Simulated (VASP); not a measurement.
The system is TaF3.

```
Ta F
1.0
     3.90120    0.00000    0.00000
     0.00000    3.90120    0.00000
     0.00000    0.00000    3.90120
Ta F
1 3
Cartesian
  0.0000 0.0000 0.0000
  0.0000 0.0000 1.9506
  0.0000 1.9506 0.0000
  1.9506 0.0000 0.0000
```

| Quantity | Value |
| --- | --- |
| Program | VASP 6.6.1 |
| Task | relaxation of cell and atoms |
| Functional | SCAN |
| Potentials or basis | VASP PAW PBE potentials, release 64 (Ta_pv, F) |
| Cutoff | 600 eV |
| k mesh | 5 × 5 × 5 |
| Occupations | fermi-dirac, width 0.05 eV |
| Spin | no spin polarisation |

At the start: pressure 21.0 GPa; volume 14.84 Å³/atom.

Question: Where does the relaxation end?

Answer: Over 19 steps the energy falls by 119.8 meV/atom and the volume is 16.92 Å³/atom (+14.0 %); space group Pm-3m (No. 221, to 0.05 Å).

The path:
```csv
step,energy change (eV),largest force (eV/Å),pressure (GPa),volume (Å³)
1,0.0000,0.0000,20.99,59.37
2,-0.0633,0.0000,-11.87,77.70
3,-0.4791,0.0000,-0.53,67.90
4,-0.4793,0.0000,0.10,67.65
5,-0.4793,0.0000,0.10,67.65
6,-0.4793,0.0000,0.11,67.65
7,-0.4793,0.0000,0.10,67.65
8,-0.4793,0.0000,0.10,67.65
9,-0.4793,0.0000,0.10,67.65
10,-0.4793,0.0000,0.10,67.65
11,-0.4793,0.0000,0.10,67.65
12,-0.4793,0.0000,0.10,67.65
13,-0.4793,0.0000,0.10,67.65
14,-0.4793,0.0000,0.10,67.65
15,-0.4793,0.0000,0.10,67.65
16,-0.4793,0.0000,0.10,67.66
17,-0.4793,0.0000,0.09,67.66
18,-0.4793,0.0000,0.06,67.67
19,-0.4793,0.0000,0.01,67.70
```

Final structure:
```
CELL_PARAMETERS angstrom
4.07558 0.00000 0.00000
0.00000 4.07558 0.00000
0.00000 0.00000 4.07558
ATOMIC_POSITIONS crystal
Ta 0.00000 0.00000 0.00000
F 0.00000 0.00000 0.50000
F 0.00000 0.50000 0.00000
F 0.50000 0.00000 0.00000
```

Caveat: the PAW data sets were made with another functional, which shifts forces and pressure a little.

The SCAN cell relaxation behind this (4 atoms in its input) took 4.9 min of wall time on one MPI rank of AMD EPYC 9R45 (Zen 5). Command: `mpirun -np 1 vasp_std > vasp.out`. The host was shared with other jobs, which can slow a run.
